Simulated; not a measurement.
Crystal: WO3.

```
W O
1.0
     5.30310    0.00000    0.00000
     0.00000    5.30310    0.00000
     0.00000    0.00000    3.93480
W O
2 6
Direct
  0.00000 0.50000 0.06640
  0.50000 0.00000 0.93360
  0.00000 0.50000 0.50600
  0.50000 0.00000 0.49400
  0.25000 0.25000 0.00000
  0.75000 0.25000 0.00000
  0.75000 0.75000 0.00000
  0.25000 0.75000 0.00000
```

* Program: an electronic-structure code
* Task: relaxation of cell and atoms
* Functional: revPBE
* Potentials or basis: built-in PAW
* Cutoff: 420 eV (not typed: the program's choice for these potentials)
* k mesh: 5 × 5 × 7
* Occupations: fermi-dirac, width 0.05 eV
* Spin: no spin polarisation

At the start: volume 13.83 Å³/atom.

Question: Where does the relaxation end?

Answer: It ends after 11 steps and the volume is 14.70 Å³/atom (+6.3 %); space group P4/nmm (No. 129, to 0.05 Å).

Step by step:
| step | energy change (eV) | largest force (eV/Å) | volume (Å³) |
| --- | --- | --- | --- |
| 1 | 0.0000 | 1.0562 | 110.66 |
| 2 | -0.1357 | 0.2129 | 116.12 |
| 3 | -0.1389 | 0.1791 | 115.96 |
| 4 | -0.1425 | 0.0773 | 116.06 |
| 5 | -0.1417 | 0.0731 | 116.59 |
| 6 | -0.1415 | 0.0165 | 116.75 |
| 7 | -0.1417 | 0.0020 | 116.72 |
| 8 | -0.1736 | 0.0020 | 116.72 |
| 9 | -0.1728 | 0.0302 | 117.45 |
| 10 | -0.1723 | 0.0030 | 117.61 |
| 11 | -0.1756 | 0.0032 | 117.61 |

Final structure:
```yaml
crystal:
  lattice:
    - [5.35135, 0.00000, 0.00000]
    - [0.00000, 5.35135, 0.00000]
    - [0.00000, 0.00000, 4.10701]
  atoms:
    - { symbol: W, position: [0.00000, 0.50000, 0.07299] }
    - { symbol: W, position: [0.50000, 0.00000, 0.92701] }
    - { symbol: O, position: [0.00000, 0.50000, 0.49752] }
    - { symbol: O, position: [0.50000, 0.00000, 0.50248] }
    - { symbol: O, position: [0.25000, 0.25000, 0.00000] }
    - { symbol: O, position: [0.75000, 0.25000, 0.00000] }
    - { symbol: O, position: [0.75000, 0.75000, 0.00000] }
    - { symbol: O, position: [0.25000, 0.75000, 0.00000] }
```

Caveat: the plane-wave basis is chosen anew once the cell has moved, so the energies of steps on either side of that aren't comparable; the pressure holds a Pulay correction of +0.6 GPa for the finite cutoff; the PAW data sets come from PBE, with cores solved anew for the run's functional, which leaves a small shift of forces and pressure.

The revPBE cell relaxation behind this (8 atoms in its input) took 19 s on 4 threads of Arm Neoverse V2, with a peak memory of 0.41 GiB. Launch command: `dft run input.yaml --threads 4 --pin off --max-ram 11264MiB --backend cpu --events-out ev --progress --plain --runs-dir out`. The host was shared with other jobs. The program was a development build.
